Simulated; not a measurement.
# Energy landscape near a Li3Au structure

All numbers below come from an electronic-structure code, DFT PBEsol, scalar-relativistic, plane waves, PAW.

Settings: cutoff 420 eV, Γ-centred mesh 14×14×14 on the computed 4-atom cell, Gaussian smearing of 0.10 eV; no spin polarisation.

Reference cell:

```yaml
crystal:
  lattice:
    - [-2.02605, 2.02605, 3.80107]
    - [2.02605, -2.02605, 3.80107]
    - [2.02605, 2.02605, -3.80107]
  atoms:
    - { symbol: Li, position: [0.75000, 0.25000, 0.50000] }
    - { symbol: Li, position: [0.25000, 0.75000, 0.50000] }
    - { symbol: Li, position: [0.50000, 0.50000, 0.00000] }
    - { symbol: Au, position: [0.00000, 0.00000, 0.00000] }
```

Each variant moves atoms of this cell by the vectors given, if any (Å), and then applies a symmetric strain (tensor components, Cartesian axes). The reference cell isn't relaxed at this level. Energies are per atom at zero smearing, counted from the lowest variant. Pressure is positive in compression.

1. strain (xx yy zz yz xz xy, %) -1.23 -1.23 -4.23 0.00 0.00 0.00
2. strain (xx yy zz yz xz xy, %) 1.84 1.84 3.34 0.00 0.00 0.00
3. strain (xx yy zz yz xz xy, %) 1.90 1.90 4.90 0.00 0.00 0.00

```
result  ΔE (meV/atom) P (GPa)
     A           24.9    -3.56
     B            0.0     1.16
     C           18.5    -3.20
```

**Question.** Which variant gave which result?

**Answer.** A is 3, B is 1, C is 2. The pressure falls as the cell grows: from the smallest volume to the largest the variants are 1, 2, 3.

Spin–orbit coupling is left out, which can shift energies with elements as heavy as these.

Timing: 3 timed runs behind this (PBEsol single point; inputs of 4 atoms) needed 24 to 25 s of wall time each, on one thread (processor not recorded). Launch command: `dft run input.yaml --threads 1 --pin off --max-ram 1331MiB --backend cpu --events-out ev --progress --plain --runs-dir out`. The program was a development build.
